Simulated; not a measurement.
A run of the program is set up as follows.

File input.yaml:

```yaml
crystal:
  lattice:
    - [0.0, 3.189, 3.189]
    - [3.189, 0.0, 3.189]
    - [3.189, 3.189, 0.0]
  atoms:
    - { symbol: Ge, position: [0.0, 0.0, 0.0] }
    - { symbol: Mg, position: [0.75, 0.75, 0.75] }
    - { symbol: Mg, position: [0.25, 0.25, 0.25] }
hamiltonian:
  xc: pbe
  pseudopotentials: { kind: paw }
kpoints:
  mp_grid: { grid: [7, 7, 7] }
scf:
  occupations: { method: gaussian, width: 0.014 }
output:
  forces: true
  stress: true
  eigenvalues: true
```

Potentials or basis: built-in PAW.

Command:

```bash
$ dft run input.yaml --threads 2 --pin off --max-ram 5632MiB --backend cpu --events-out ev --progress --plain --runs-dir out
```

(1) Predict the pressure.

(2) What does it give for the band gap on the k mesh?

## Answers

(1) 1.0 GPa.

(2) 0.28 eV, indirect (least direct gap 1.06 eV).

Caveat: odd divisions of the mesh miss points on the zone boundary, where band edges often lie, so the gap on the mesh can be too wide.
